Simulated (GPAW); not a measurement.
Zn:

```
Zn
1.0
    -1.56904    1.56904    1.56904
     1.56904   -1.56904    1.56904
     1.56904    1.56904   -1.56904
Zn
1
Direct
  0.00000 0.00000 0.00000
```

This isn't the form of Zn at room conditions, which is hcp.

* Program: GPAW 26.7.0
* Task: relaxation of cell and atoms
* Functional: PBEsol
* Potentials or basis: PAW data sets generated in the run's folder for this functional
* Cutoff: 600 eV
* Basis: pw
* k mesh: 12 × 12 × 12
* Occupations: fermi-dirac, width 0.05 eV
* Spin: no spin polarisation

At the start: pressure -5.4 GPa; volume 15.45 Å³/atom.

Question: Where does the relaxation end?

Answer: Over 4 steps the energy falls by 22.8 meV/atom and the volume is 14.24 Å³/atom (-7.8 %); space group Im-3m (No. 229, to 0.05 Å).

The path:
```
step  energy change (eV)  largest force (eV/Å)  pressure (GPa)  volume (Å³)
   1              0.0000                0.0000           -5.42        15.45
   2             -0.0101                0.0000           -4.21        15.11
   3             -0.0225                0.0000            0.90        14.07
   4             -0.0228                0.0000           -0.13        14.24
```

Final structure:
```
Zn
1.0
    -1.52693    1.52693    1.52693
     1.52693   -1.52693    1.52693
     1.52693    1.52693   -1.52693
Zn
1
Direct
  0.00000 0.00000 0.00000
```

Caveat: the real-space grid changes only in steps as the cell moves.

Timing: the PBEsol cell relaxation behind this took 28 s (wall time) on one thread of Arm Neoverse V2. The host was shared, so the time is rough.
